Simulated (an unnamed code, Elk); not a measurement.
LiPd: computed DOS

Space group P-6m2 (No. 187). a = 2.767 Å, b = 2.767 Å, c = 4.149 Å, α = 90.00°, β = 90.00°, γ = 120.00°
```tsv
atom	site	symmetry	x	y	z
Li	1e	-6m2	0.6667	0.3333	0.0000
Pd	1b	-6m2	0.0000	0.0000	0.5000
```

The runs use the primitive cell with vectors (2.767, 0.000, 0.000), (-1.383, 2.396, 0.000), (0.000, 0.000, 4.149) Å, to which the k mesh refers.

It takes space group P-6m2 (No. 187, hexagonal). Conventional cell: a = 2.767 Å, b = 2.767 Å, c = 4.149 Å, α = 90.00°, β = 90.00°, γ = 120.00°. Around Li (site symmetry -6m2) lie 6 Pd at 2.62 Å and 6 Li at 2.77 Å. Pd (site symmetry -6m2) has 6 Li at 2.62 Å and 6 Pd at 2.77 Å as nearest neighbours.

The cell is COD entry 1540314, as deposited and not checked against the literature; nothing was relaxed.

Spin polarisation is left out, and whether a magnetic state lies lower isn't shown here.

Level of theory: DFT, PBE, all-electron APW+lo, Dirac cores, scalar-relativistic bands (Elk 11.2.3 with local patches).

Sampling and basis: a Γ-centred 12×12×7 k mesh, Fermi–Dirac smearing of 0.0816 eV, R·Kmax = 8 on the mean sphere radius, lmax = 10, no spin polarisation; the unnamed code's LAPW agrees with Elk's plain run of this crystal in finding no gap (where the two part, Elk's levels and gaps are left out).

(1) Which of the resolved shells contributes most within 0.3 eV of the Fermi level?

(2) Where is the centre of the filled Pd d states between -15 eV and the top of the filled states?

(3) Tabulate the density of states.

Answers

(1) Pd d, with 55 % of all states there; Pd p follows with 8 %.

(2) -2.56 eV from the Fermi level.

(3) States per eV and cell, averaged over 0.4 eV, from -5.9 to 3.9 eV, with energies (bin centres) from the Fermi level; empty bins are left out. The partial columns, the largest 5 alone, are parts inside the muffin-tin spheres by angular momentum, or the part between the spheres (interstitial), summed over atoms of an element.
```
E (eV)  total  Pd d  interstitial  Pd p  Pd s  Li p
  -5.8   0.09  0.01          0.05  0.00  0.03  0.00
  -5.4   0.23  0.02          0.12  0.00  0.07  0.00
  -5.0   0.31  0.05          0.15  0.01  0.09  0.00
  -4.7   1.10  0.58          0.34  0.02  0.14  0.01
  -4.3   1.74  1.06          0.47  0.03  0.16  0.01
  -3.9   2.77  1.95          0.66  0.04  0.07  0.02
  -3.5   3.38  2.44          0.80  0.05  0.02  0.03
  -3.1   2.30  1.67          0.51  0.04  0.04  0.02
  -2.7   3.34  2.49          0.65  0.06  0.08  0.04
  -2.3   3.42  2.61          0.60  0.07  0.08  0.03
  -2.0   3.43  2.80          0.48  0.06  0.06  0.02
  -1.6   3.05  2.57          0.36  0.06  0.04  0.01
  -1.2   1.61  1.35          0.18  0.04  0.02  0.01
  -0.8   0.83  0.66          0.11  0.03  0.01  0.00
  -0.4   0.69  0.52          0.12  0.03  0.01  0.01
   0.0   0.56  0.33          0.16  0.04  0.02  0.01
   0.4   0.57  0.25          0.21  0.05  0.02  0.02
   0.7   0.66  0.24          0.28  0.07  0.02  0.03
   1.1   0.73  0.23          0.35  0.08  0.02  0.04
   1.5   0.72  0.20          0.37  0.08  0.02  0.05
   1.9   0.70  0.17          0.37  0.08  0.02  0.05
   2.3   0.66  0.14          0.36  0.08  0.02  0.05
   2.7   0.58  0.12          0.32  0.07  0.02  0.05
   3.1   0.46  0.09          0.25  0.07  0.01  0.04
   3.4   0.45  0.09          0.24  0.07  0.02  0.03
   3.8   0.55  0.12          0.28  0.07  0.03  0.04
```

Wall-clock with 2 atoms in the input: unnamed code, 89 s on one thread of Arm Neoverse N1. Time covers all that its run computed. The hosts were shared, so times are rough. The unnamed code was a development build.
